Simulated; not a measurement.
Input of a run:

input.yaml

```yaml
crystal:
  lattice:
    - [3.639, 0.0, 0.0]
    - [-1.8195, 3.1514664444, 0.0]
    - [0.0, 0.0, 5.868]
  atoms:
    - { symbol: Sn, position: [0.0, 0.0, 0.0] }
    - { symbol: S, position: [0.6666666667, 0.3333333333, 0.75] }
    - { symbol: S, position: [0.3333333333, 0.6666666667, 0.25] }
hamiltonian:
  xc:
    exchange: pbe
    correlation: pbe
    exx: { coeff: inverse_dielectric }
  pseudopotentials: { kind: paw }
kpoints:
  mp_grid: { grid: [5, 5, 3] }
  band_path:
    path:
      - [[0.0, 0.0, 0.0], [0.5, 0.0, 0.0], [0.3333333333, 0.3333333333, 0.0], [0.0, 0.0, 0.0], [0.0, 0.0, 0.5], [0.5, 0.0, 0.5], [0.3333333333, 0.3333333333, 0.5], [0.0, 0.0, 0.5]]
      - [[0.5, 0.0, 0.5], [0.5, 0.0, 0.0]]
      - [[0.3333333333, 0.3333333333, 0.0], [0.3333333333, 0.3333333333, 0.5]]
    npoints: 4
scf:
  occupations: { method: fermi_dirac, width: 0.05 }
  n_extra_bands: 7
output:
  forces: true
  stress: true
  eigenvalues: true
  fatbands: false
```

Potentials or basis: built-in PAW.

Command:

```console
$ dft run input.yaml --threads 2 --pin off --max-ram 5632MiB --backend cpu --events-out ev --progress --plain --runs-dir out
```

Q: Estimate the largest force.

A: 0.043 eV/Å.

Q: Predict the band gap on the k mesh.

A: 2.28 eV, indirect (least direct gap 2.82 eV).

Forces in eV/Å, atoms in the order of the input:
```
Sn   0.000  0.000  0.000
S    0.000  0.000  0.043
S    0.000  0.000 -0.043
```

Caveat: spin-orbit coupling is left out, which moves the levels of the heavy elements; the PAW data sets come from PBE, with cores solved anew for the run's functional, which leaves a small shift of forces and pressure.

Cost: the PBE-EpsX band structure behind this (3 atoms in its input) needed 3.3 min on 2 threads of Arm Neoverse V2, with a peak memory of 1 GiB. The host was shared with other jobs. The program was a development build.
